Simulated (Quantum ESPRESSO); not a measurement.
Crystal: CaF2.

```
CELL_PARAMETERS angstrom
3.74957 0.00000 0.00000
0.00000 3.74957 0.00000
0.00000 0.00000 3.02289
ATOMIC_POSITIONS crystal
Ca 0.00000 0.00000 0.50000
F 0.50000 0.00000 0.00000
F 0.00000 0.50000 0.00000
```

The cell comes from a database or a generator and needn't be the stable form of this composition.

- Program: Quantum ESPRESSO 7.5
- Task: single point
- Functional: PBE
- Potentials or basis: SSSP 1.3 efficiency PBE
- Cutoff: 748 eV
- Density cutoff: 5987 eV
- k mesh: 7 × 7 × 9
- Occupations: fermi-dirac, width 0.05 eV
- Spin: no spin polarisation

On this cell: pressure -0.3 GPa; largest force under 0.003 eV/Å; band gap on the k mesh 5.21 eV, indirect (least direct gap 5.75 eV).

The same run follows on a disturbed copy (atoms moved at random, drawn with an rms of 0.05 Å):

```
Ca F
1.0
     3.74957    0.00000    0.00000
     0.00000    3.74957    0.00000
     0.00000    0.00000    3.02289
Ca F
1 2
Direct
  0.99767 0.00677 0.51218
  0.49750 0.98935 0.00991
  0.01195 0.50573 0.00028
```

Question: What does the disturbed cell give?

Answer: The energy moves by +4.6 meV/atom; pressure -0.2 GPa; largest force 0.299 eV/Å; band gap on the k mesh 5.21 eV, indirect (least direct gap 5.74 eV).

Forces on the atoms (eV/Å):
```
Ca   0.039 -0.056 -0.059
F    0.171  0.242  0.034
F   -0.211 -0.186  0.025
```

Stress tensor (GPa, compression positive):
```
-0.17  0.12  0.03
 0.12 -0.14  0.03
 0.03  0.03 -0.32
```

Caveats: an odd mesh through Γ misses points on the zone boundary, where band edges often lie.

Of two timed runs behind this (PBE single point; inputs of 3 atoms), the shorter needed 31 s of wall time and the longer 1.8 min, on one thread of Arm Neoverse V1. Launch command of the longer: `OMP_NUM_THREADS=1 pw.x -in pw.in > pw.out`. The hosts were shared, so the times are rough.
